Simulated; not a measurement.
## Several inputs for SnO2

Cell: a computed structure from the Materials Project (it need not be an observed phase).

```
Sn O
1.0
    -3.24890    3.41447    3.41402
     3.24890   -3.41447    3.41402
     3.24890    3.41447   -3.41402
Sn O
4 8
Direct
  0.99640 0.24640 0.75000
  0.00360 0.75360 0.25000
  0.50000 0.50000 0.50000
  0.50000 0.00000 0.00000
  0.19350 0.19623 0.50272
  0.69756 0.75406 0.94351
  0.19350 0.69078 0.99728
  0.31056 0.75406 0.55649
  0.68944 0.24594 0.44350
  0.30244 0.24594 0.05649
  0.80650 0.30922 0.00272
  0.80650 0.80377 0.49728
```

Sites (sets of like atoms) are named by element and the number of their first atom in this list.

Reference run. Level of theory: DFT, PBE, plane waves and PAW, scalar-relativistic, 420 eV cutoff, Γ-centred 5×5×5 k-points, Fermi–Dirac smearing 0.02 eV.

It gives V_zz (10²¹ V/m²) O -11.31 (η 0.13), Sn1 5.03 (η 0.97), among others. Each of these runs changes the input as listed (caps on SCF iterations aside):

A. basis.xc_grid: not typed → 2; scf.mixing.algorithm: not typed → msr1; scf.mixing.beta: not typed → 0.9
B. hamiltonian.xc: pbe → pbesol; scf.occupations.width: 0.02 → not typed; scf.occupations.method: fermi_dirac → tetrahedron

(1) How does each run end, and how far do the gradients move?

## Answers

(1) 

| run | O V_zz (η) | Sn1 V_zz (η) | largest change of a gradient tensor, all atoms | note |
| --- | --- | --- | --- | --- |
| A | -11.31 (0.13) | 5.03 (0.97) | 0.00 | converged |
| B | -11.24 (0.13) | 5.02 (0.97) | 0.07 | converged; another functional |

Run B moves them most, on O (V_zz from -11.30 to -11.23).

Run B changes hamiltonian.xc, scf.occupations together, so the table can't tell their shares apart.

On the reference run: Without spin–orbit coupling (the program notes it for Sn) the gradients can shift by some per cent, and by up to a factor of two, as the program warns.

Timing: 3 timed runs behind this (inputs of 12 atoms) took 17 to 21 s of wall time each, on one thread of Arm Neoverse V2. Launch command: `dft run input.yaml --threads 1 --pin off --max-ram 2560MiB --backend cpu --events-out ev --progress --plain --runs-dir out`. The hosts were shared with other jobs. The program was a development build.
